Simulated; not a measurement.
## Mn$_{3}$Si: computed properties

Level of theory: DFT r2SCAN, scalar-relativistic, plane waves, PAW.

Plane waves to 500 eV, a k mesh through Γ of 12×12×12 on the computed 4-atom cell and Gaussian smearing (0.10 eV); collinear spin from starting moments 1.01 3.38 3.38 0 μB.

The structure is relaxed at this level of theory with its symmetry kept. Whether it is the stable form of this composition wasn't checked.

Space group Fm-3m (No. 225). a = 5.795 Å, b = 5.795 Å, c = 5.795 Å, α = 90.00°, β = 90.00°, γ = 90.00°
```tsv
atom	site	symmetry	x	y	z
Mn	4b	m-3m	0.5000	0.0000	0.0000
Mn	8c	-43m	0.2500	0.7500	0.7500
Si	4a	m-3m	0.0000	0.0000	0.0000
```

(1) Formation energy from the elements' standard states (uncorrected)?

(2) Density of states at the Fermi level?

(3) Löwdin character within 0.5 eV of the Fermi level?

(4) Bader charges (e)?

(5) Total moment?

(6) Site moments (μB; atoms counted from 1 over the whole cell)?

The state reached may not be the lowest one. Only parallel moments were tried here.

Only this magnetic start was tried.

Answers

(1) -0.171 eV/atom.

(2) 2.09 states/eV per cell.

(3) Mn 3d 85 %, unprojected 5 %.

(4) Mn (1 in the cell) 0.06, Mn (2 in the cell) 0.29, Si (1 in the cell) -0.64.

(5) 7.06 μB per cell.

(6) Mn (atom 1) 0.92, Mn (atom 2) 3.07, Mn (atom 3) 3.07, Si (atom 4) -0.09.

Cost: 1 run of about 4.4 core-minutes, on Arm Neoverse V1 (shared hosts).